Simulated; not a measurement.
# Cu (Fm-3m): a series of runs, part 2 of 2

## (3) Band structure, revPBE-LDA, spin-orbit coupling, no magnetisation (cell strained at random at fixed volume)

input.yaml

```yaml
crystal:
  lattice:
    - [-0.025145, 1.818011, 1.755456]
    - [1.824606, -0.027493, 1.757804]
    - [1.813306, 1.809058, -0.016192]
  atoms:
    - { symbol: Cu, position: [0.005376, -0.018726, -0.008457] }
kpoints:
  mp_grid: { grid: [10, 10, 10] }
  band_path:
    path: [[0.0, 0.0, 0.5], [0.0, 0.0, 0.0], [0.0, 0.5, 0.0]]
    npoints: 12
scf:
  occupations: { method: fermi_dirac, width: 0.025 }
hamiltonian:
  xc: { exchange: revpbe, correlation: lda }
  pseudopotentials: { kind: all_electron, lapw: { basis_error: 0.0005 } }
magnetization:
  noncollinear: true
  spin_orbit: true
output:
  forces: true
  stress: true
  eigenvalues: true
```

Potentials or basis: all-electron LAPW, relativistic spinors.

Run with:

```sh
dft run input.yaml --threads 1 --pin off --max-ram 2560MiB --backend cpu --events-out ev --progress --plain --runs-dir out
```

The program printed:

```text
Warning: RAYON_NUM_THREADS=1 ignored (pool sized by the plan → 1); use --threads N
LAPW: plane waves up to 9.246 Å⁻¹, error target 5.0e-4 eV per atom; Dirac's equation on spinors; Cu in spheres of 1.264 Å, 19 of its electrons in bands (how accurate: hamiltonian.pseudopotentials.lapw.basis_error, Limitations)
Engine: dft, x86_64-unknown-linux-gnu
Pseudopotentials: kind: all_electron
Pseudopotential: Cu, LAPW, valence charge 19, lapw/all_electron/dirac/gaussian/Cu, Dirac's equation, gaussian nucleus
Functional definition: unnamed
  exchange = pbe_x(kappa = 1.245)
  correlation = pw_c
non-collinear run that drives no moment, with spin-orbit: no starting moment large enough to seed its density (crystal.atoms[].spin), no starting occupations that ask for one, no magnetisation constraint and no magnetic field, so the semilocal B_xc is pinned to zero
Crystal: 1 atoms, lattice volume = 11.810 Å³
Basis set: ecut = 325.70424653444786 eV, 167 PW (Γ), exchange–correlation at level 2
Bands: 28, of which v1, the nominal top of the filled ones, is band 19 counted from 1 (18 counted from 0)
Symmetry: 2 space group operations + 2 with time reversal
Magnetic group: BNS 2.5 (UNI 5), of the structure as read, at distance tolerance 2.3e-5 Å
k-points: 504 of 1000
Non-local potential: Cu, projectors of the file, none
Initial density: superposition of atomic densities (chi_scale 0.1, normalization cell)
Initial wavefunctions: plane waves of lowest kinetic energy (no species holds an atomic orbital)
Functional: x = revpbe(κ = 1.245, μ = 0.2195149727645171), c = lda
iter 1 solved again at ethr=4.16e-4 eV; its pass at ethr=1.00e-1 eV (dr2=7.90e-2 eV) is discarded
SCF iter   1: F=—  HF=-45071.777171 eV  |F-HF|=—  |Δ(HF+E_count)|=         —  Δρ=3.75e-2  dr2=7.92e-2  dr2_m=0.00e0 (ungated)  ethr=4.16e-4  |M|=0.00e0 ∫|m|=0.00e0 μB  β_m=0.30  ⟨swp⟩=2.9  Hψ=98544  notcnv=0
preconditioner: auto → none  [metal: Δε(μ)=0.002 eV  Ē_g=16.305 eV  σ=0.025 eV  W_gap=0.02  n_scr=0 (ndim 8)  ℏωp=35.8 eV  f_vac=0.000  D(μ)=0.90/eV (n_scr^D=14)]
iter 2 solved again at ethr=1.57e-6 eV; its pass at ethr=4.16e-4 eV (dr2=2.99e-4 eV) is discarded
SCF iter   2: F=—  HF=-45071.327561 eV  |F-HF|=—  |Δ(HF+E_count)|=   4.50e-1  Δρ=1.87e-3  dr2=2.99e-4  dr2_m=0.00e0 (ungated)  ethr=1.57e-6  |M|=0.00e0 ∫|m|=0.00e0 μB  β_m=0.26  ⟨swp⟩=2.7  Hψ=74286  notcnv=0
SCF iter   3: F=—  HF=-45071.203501 eV  |F-HF|=—  |Δ(HF+E_count)|=   1.24e-1  Δρ=7.42e-3  dr2=2.91e-3  dr2_m=0.00e0 (ungated)  ethr=1.57e-6  |M|=0.00e0 ∫|m|=0.00e0 μB  β_m=0.48  ⟨swp⟩=3.0  Hψ=46990  notcnv=0
SCF iter   4: F=—  HF=-45071.193400 eV  |F-HF|=—  |Δ(HF+E_count)|=   1.01e-2  Δρ=1.71e-3  dr2=1.45e-4  dr2_m=0.00e0 (ungated)  ethr=1.57e-6  |M|=0.00e0 ∫|m|=0.00e0 μB  β_m=0.63  ⟨swp⟩=3.0  Hψ=45965  notcnv=0
SCF iter   5: F=—  HF=-45071.193192 eV  |F-HF|=—  |Δ(HF+E_count)|=   2.07e-4  Δρ=1.93e-4  dr2=3.07e-6  dr2_m=0.00e0 (ungated)  ethr=7.63e-7  |M|=0.00e0 ∫|m|=0.00e0 μB  β_m=0.77  ⟨swp⟩=2.5  Hψ=37382  notcnv=0
SCF iter   6: F=—  HF=-45071.193196 eV  |F-HF|=—  |Δ(HF+E_count)|=   3.30e-6  Δρ=2.91e-5  dr2=7.03e-8  dr2_m=0.00e0 (ungated)  ethr=1.61e-8  |M|=0.00e0 ∫|m|=0.00e0 μB  β_m=0.87  ⟨swp⟩=3.0  Hψ=39566  notcnv=0
SCF iter   7: F=-45071.193196 eV  HF=-45071.193196 eV  |F-HF|=1.96e-10  |Δ(HF+E_count)|=   1.31e-7  Δρ=3.27e-6  dr2=8.46e-10  dr2_m=0.00e0 (ungated)  ethr=3.70e-10  |M|=0.00e0 ∫|m|=0.00e0 μB  ⟨swp⟩=3.0  Hψ=39967  notcnv=0
SCF 1 converged in 7 iterations: F = -45071.193196 eV  dr2 = 8.46e-10
NSCF: frozen V_eff on 25 k-points
SCF converged after 7 iterations
Magnetization: |M| = 0.0000 μB,  M = (+0.0000, +0.0000, +0.0000) μB
Absolute magnetization: 0.0000 μB (∫|m|)
  site 0: m = (+0.0000, +0.0000, +0.0000) μB, |m| = 0.0000 μB  (R = 1.26 Å)
Free energy (F): -45071.193196 eV
Harris-Foulkes:  -45071.193196 eV  (|F-HF|=1.96e-10)
Internal energy: -45071.191847 eV  (E = F + TS)
E sigma→0 (E₀):  -45071.192522 eV
Entropy (-TS):   -0.001349 eV (-1.349 meV/atom)
Fermi energy:    16.732245 eV
--- Per-component energies (eV) ---
  E_band       = -360.563404
  E_kinetic    = 45839.681301
  E_xc         = -1877.674869
  E_electrostatic = -89033.198280  (all electrons and nuclei)
  E_smearing   = -0.001349  (= −TS)
  E_closure    = 0.000000  (closes the sum)
  E_atoms      = -45069.045456  (free atoms, spherical and without spin; not in F)
  Σ components = -45071.193196   (vs F -45071.193196, Δ=0.00e0)
  Basis errors (estimates in eV, not in F): energy 1.0e-4 per atom: plane waves 9.9e-5 (5.1e-5 summed), levels above the bands 0.0e0, relativity 6.5e-8, radial functions 4.9e-6, core shells 1.9e-11; eigenvalues (radial functions only) 2.8e-6; not estimated: angular momenta, meshes, grids; target (lapw.basis_error) 5.0e-4; muffin-tin radii Cu 1.264 Å
--- Forces (eV/Å), atoms counted from 1 ---
  atom   1  Cu     0.00000000     0.00000000     0.00000000
  max |Σ_I F_I| component: 0.00e0 eV/Å
--- Stress (GPa, compression-positive) ---
       18.606835       0.756991       0.507671
        0.756991      18.720079       0.575906
        0.507671       0.575906      20.436407
  P = ⅓ Tr σ = 19.2544 GPa (192.544 kbar)
--- Band table (eV; the first three rows and the last of 504) ---
  k-point 0: bands = ["-95.8802", "-95.8802", "-54.9566", "-54.9566", "-52.3577", "-52.3577", "-52.3512", "-52.3512", "7.5538", "7.5538", "13.5333", "13.5333", "13.6340", "13.6340", "13.8373", "13.8373", "14.4373", "14.4373", "14.5990", "14.5990", "39.6947", "39.6947", "41.5407", "41.5407", "42.0069", "42.0069", "42.8075", "42.8075"]
  k-point 1: bands = ["-95.8789", "-95.8789", "-54.9606", "-54.9606", "-52.3636", "-52.3636", "-52.3547", "-52.3547", "7.9173", "7.9173", "13.5535", "13.5535", "13.6198", "13.6198", "13.8875", "13.8875", "14.4233", "14.4233", "14.5703", "14.5703", "37.0720", "37.0720", "40.1717", "40.1717", "40.6963", "40.6963", "41.9073", "41.9073"]
  k-point 2: bands = ["-95.8754", "-95.8754", "-54.9712", "-54.9712", "-52.3829", "-52.3829", "-52.3599", "-52.3599", "8.9585", "8.9585", "13.4537", "13.4537", "13.6611", "13.6611", "14.0084", "14.0084", "14.4509", "14.4509", "14.5825", "14.5825", "31.8753", "31.8753", "39.4291", "39.4291", "39.5897", "39.5897", "41.0681", "41.0681"]
  k-point 503: bands = ["-95.8650", "-95.8650", "-55.0026", "-55.0026", "-52.4425", "-52.4425", "-52.3705", "-52.3705", "11.7141", "11.7141", "13.4811", "13.4811", "13.7792", "13.7792", "15.0412", "15.0412", "15.1577", "15.1577", "16.1600", "16.1600", "20.8041", "20.8041", "37.5243", "37.5243", "37.7571", "37.7571", "39.5705", "39.5705"]
```

Wall time 2.9 min (1 thread of Intel Xeon 6975P-C (Granite Rapids), shared host); peak memory 1.2 GiB.

Results:

```yaml
Free_energy: -45071.1932 eV
Pressure: 19.3 GPa
Band_gap_on_the_k_mesh: none (metal or under the smearing width)
Band_gap_along_the_path: 4.39 eV, indirect (least direct gap 4.49 eV)
```

Stress tensor (GPa, compression positive):
```
18.61  0.76  0.51
 0.76 18.72  0.58
 0.51  0.58 20.44
```

Levels at the corners of the path, in eV from the Fermi level:
| point | band 18 | band 19 | band 20 | band 21 | band 22 | band 23 |
| --- | --- | --- | --- | --- | --- | --- |
| X | -1.59 | -0.74 | -0.74 | 3.81 | 3.81 | 20.94 |
| Γ | -2.29 | -2.13 | -2.13 | 22.96 | 22.96 | 24.81 |
| Y | -1.58 | -0.84 | -0.84 | 3.65 | 3.65 | 21.36 |

Caveat: the k mesh is thin for a metal, which can move the energy by tens of meV per atom.

## (4) Band structure, LDA, collinear spin, ferromagnetic start (cell strained at random at fixed volume)

input.yaml

```yaml
crystal:
  lattice:
    - [-0.02617, 1.824511, 1.79422]
    - [1.75391, 0.008763, 1.759287]
    - [1.808382, 1.84405, -0.045709]
  atoms:
    - { symbol: Cu, position: [-0.000152, -9.7e-05, 0.00194], spin: 1.0 }
kpoints:
  mp_grid: { grid: [13, 13, 13] }
  band_path:
    path: [[0.0, 0.0, 0.5], [0.0, 0.0, 0.0], [-0.5, -0.5, -0.5]]
    npoints: 6
scf:
  occupations: { method: gaussian, width: 0.15 }
hamiltonian:
  xc: lda
  pseudopotentials:
    kind: all_electron
    lapw: { basis_error: 0.0005 }
    nuclear_model: point
magnetization:
  spin_polarized: true
  initial_magnetization: 1.0
  spin_locking: { lock_magnetization: hard }
output:
  forces: true
  stress: true
  eigenvalues: true
```

Potentials or basis: all-electron LAPW, point nuclei.

Run with:

```sh
dft run input.yaml --threads 1 --pin off --max-ram 2560MiB --backend cpu --events-out ev --progress --plain --runs-dir out
```

It took 1.8 min on 1 thread of Intel Xeon 6975P-C (Granite Rapids), shared host; peak memory 1.6 GiB.

The run converged. Its results:

| Quantity | Value |
| --- | --- |
| Free energy | -44963.6479 eV |
| Pressure | 0.8 GPa |
| Absolute moment | 1.00 μB per cell |
| Site moments | Cu +0.84 μB |

Stress tensor (GPa, compression positive):
```
 1.83 -0.71  1.36
-0.71 -0.92  0.40
 1.36  0.40  1.52
```

Caveat: the total moment is fixed, so each spin has its own Fermi level.

## (5) Overview

```csv
level,potentials or basis,spin,fixed moment (μB),cell,k mesh,cutoff (eV),smearing,basis error allowed,pressure (GPa)
BLYP+D3(BJ)+ATM,"all-electron LAPW, scalar-relativistic","collinear, ferromagnetic start",-,as given,13 × 13 × 13,295,fermi-dirac 0.025 eV,0.001 eV/atom,-7.2
revPBE-LDA,"all-electron LAPW, relativistic spinors","SOC, no magnetisation",-,cell strained at random at fixed volume,10 × 10 × 10,326,fermi-dirac 0.025 eV,0.0005 eV/atom,19.3
LDA,"all-electron LAPW, point nuclei","collinear, ferromagnetic start",1.0,cell strained at random at fixed volume,13 × 13 × 13,339,gaussian 0.15 eV,0.0005 eV/atom,0.8
```

Alike in all rows: task band structure.

Caveats: pairwise dispersion overbinds metals, which lowers pressure and volume (some runs); the starting moments weren't kept (some runs); the k mesh is thin for a metal, which can move the energy by tens of meV per atom (some runs); the total moment is fixed, so each spin has its own Fermi level (some runs).

Compare energies only between runs with the same functional and basis.
